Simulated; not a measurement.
## Calculated gradients around a point defect for LiF with Cl replacing F

Defect: Cl replacing F, neutral cell, 54 atoms; a supercell of LiF (rock salt type, Fm-3m) built from a structure deposited in the COD, with the ions relaxed around the defect (PBE).

Space group Fm-3m (No. 225); a = 12.0840 Å.

```csv
site,Wyckoff,site symmetry,x,y,z
Li1,32f,.3m,0.3334,0.8334,0.8334
Li2,24e,4m.m,0.5000,0.0000,0.8177
Li6,48h,m.m2,0.8323,0.1677,0.0000
Li27,4a,m-3m,0.0000,0.5000,0.5000
Cl,4b,m-3m,0.5000,0.0000,0.0000
F29,48i,m.m2,0.6699,0.1699,0.0000
F32,32f,.3m,0.8336,0.1664,0.1664
F42,24e,4m.m,0.0000,0.5000,0.3357
```

One atom of each set is listed; the run and its k-mesh use a cell of 54 atoms with edges of 8.54, 8.54, 8.54 Å.

Level of theory: DFT, PBE, plane waves and PAW, scalar-relativistic, 420 eV cutoff, Γ-centred 3×3×3 k-points, Fermi–Dirac smearing 0.01 eV.

C_Q = eQV_zz/h, which is 24.18 MHz for Q = 1 b and V_zz = 10²¹ V/m²; η = (V_xx − V_yy)/V_zz.

Moments used: Q(35Cl) = -81.12 mb; Q(7Li) = -40.10 mb. A dash for C_Q marks nuclei without such a moment.

**Question.** List the sites by distance from the defect with their parameters.

**Answer.** The run is not spin-polarised.

```json
{"site": "Cl", "atoms alike": "1", "distance (Å)": "0.00", "to the next image (Å)": "8.54", "V_zz (10²¹ V/m²)": "0.00", "η": "–", "C_Q (MHz)": "0"}
{"site": "Li2", "atoms alike": "6", "distance (Å)": "2.20", "to the next image (Å)": "7.16", "V_zz (10²¹ V/m²)": "-0.059", "η": "0.00", "C_Q (MHz)": "0.058"}
{"site": "F29", "atoms alike": "12", "distance (Å)": "2.90", "to the next image (Å)": "5.64", "V_zz (10²¹ V/m²)": "-1.39", "η": "0.57", "C_Q (MHz)": "–"}
{"site": "Li1", "atoms alike": "8", "distance (Å)": "3.49", "to the next image (Å)": "6.04", "V_zz (10²¹ V/m²)": "0.007", "η": "0.00", "C_Q (MHz)": "-0.007"}
{"site": "F42", "atoms alike": "6", "distance (Å)": "4.06", "to the next image (Å)": "6.36", "V_zz (10²¹ V/m²)": "-0.065", "η": "0.00", "C_Q (MHz)": "–"}
{"site": "Li6", "atoms alike": "12", "distance (Å)": "4.50", "to the next image (Å)": "4.50", "V_zz (10²¹ V/m²)": "0.031", "η": "0.77", "C_Q (MHz)": "-0.030"}
{"site": "F32", "atoms alike": "8", "distance (Å)": "4.93", "to the next image (Å)": "4.93", "V_zz (10²¹ V/m²)": "0.13", "η": "0.00", "C_Q (MHz)": "–"}
{"site": "Li27", "atoms alike": "1", "distance (Å)": "6.04", "to the next image (Å)": "6.04", "V_zz (10²¹ V/m²)": "0.00", "η": "–", "C_Q (MHz)": "0"}
```

In the pure host every site is cubic and has no gradient, so all of these come from the defect and its images; values under about 0.05 can also be noise of the relaxation.

The impurity has 6 Li at 2.20 Å.

The defect repeats with the cell of 54 atoms, so it feels its images. Li6, F32 and Li27 lie about as near to a second image as to the first, so V_zz and η there (zeros too) aren't those beside a lone defect. The relaxation keeps the site symmetry m-3m of the start, so the impurity can't leave its site; a start off the site could end lower. With these PAW files V_zz is typically within 2 to 3 % of all-electron values, but misses above 10 % occur on Li. The cell keeps the host's lattice, and with the defect in it the PBE pressure is 5 GPa.

Timing: the run behind this (54 atoms in its input) needed 40 s on one thread of AMD EPYC 9R45 (Zen 5). The command was `dft run input.yaml --threads 1 --pin off --max-ram 3072MiB --backend cpu --events-out ev --progress --plain --runs-dir out`. The machine was shared with other jobs. The program was a development build.
